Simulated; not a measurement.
TlBr: work and stress of cleavage

Computed with DFT PBE+D3(BJ), scalar-relativistic, plane waves, PAW. The runs took a 420 eV cutoff, a Γ-centred 6×6×3 mesh and Gaussian smearing (0.05 eV). Spin–orbit coupling is left out, which can shift energies with elements as heavy as these. No spin polarisation. Energies are free energies at this smearing, counted from the undisturbed cell; pressure is positive in compression.

Reference structure (as given, not relaxed at this level; it stands at -0.3 GPa; this form isn't the usual structure):

```
Tl Br
1.0
    -4.41951    0.00000    0.00000
     0.00000    0.00000   -4.97176
     0.00000  -12.44454    0.00000
Tl Br
4 4
Direct
  0.00000 0.25000 0.13893
  0.50000 0.25000 0.63893
  0.00000 0.75000 0.36107
  0.50000 0.75000 0.86107
  0.00000 0.75000 0.61326
  0.50000 0.75000 0.11326
  0.00000 0.25000 0.88674
  0.50000 0.25000 0.38674
```

The cut lies on the cell's a–b face, a (0 -1 0) plane (indices in the standard cell, whose axes needn't be the Cartesian ones shown) of area 21.97 Å², between layers 2.82 Å apart. Vector c is lengthened by d along the normal with the atoms' Cartesian places fixed: one unrelaxed cut a cell. The traction is positive where the two halves pull on each other.

| d (Å) | energy (J/m²) | traction (GPa) |
| --- | --- | --- |
| -0.30 | 0.114 | -9.84 |
| 0.00 | 0.000 | 0.25 |
| 0.50 | 0.098 | 2.38 |
| 1.00 | 0.216 | 2.15 |
| 2.00 | 0.365 | 0.95 |
| 3.00 | 0.429 | 0.40 |
| 6.00 | 0.476 | 0.05 |

Problem. What are the work of separation and the cleavage stress, and do they fit the universal binding curve?

Solution. The energy levels off near W ≈ 0.476 J/m² (the traction is down to 0.05 GPa), the energy of the two unrelaxed faces, 0.238 J/m² each on average. The largest sampled traction is 2.38 GPa at d = 0.50 Å, and a parabola through it and its two neighbours peaks at σ_max ≈ 2.57 GPa, d ≈ 0.70 Å. The curve E = W[1 − (1 + d/ℓ)exp(−d/ℓ)] peaks in traction at d = ℓ with σ_max = W/(eℓ); with 1 J/m² per Å = 10 GPa this W and σ_max give ℓ = 0.68 Å. A parabola through that curve at the same three d peaks at 0.73 Å, against 0.70 Å here, a fair fit. Real crystals break at far lower stress, because cracks concentrate it, and on the plane of lowest W, which needn't be this one.

The cut is rigid; relaxing the faces lowers these energies and usually the stresses.

Run times: 7 of the runs behind this (PBE+D3(BJ) single point; inputs of 8 atoms) needed 21 to 35 s of wall time each (median 25 s), on 2 threads (processor not recorded). Launch command: `dft run input.yaml --threads 2 --pin off --max-ram 2560MiB --backend cpu --events-out ev --progress --plain --runs-dir out`. The program was a development build.
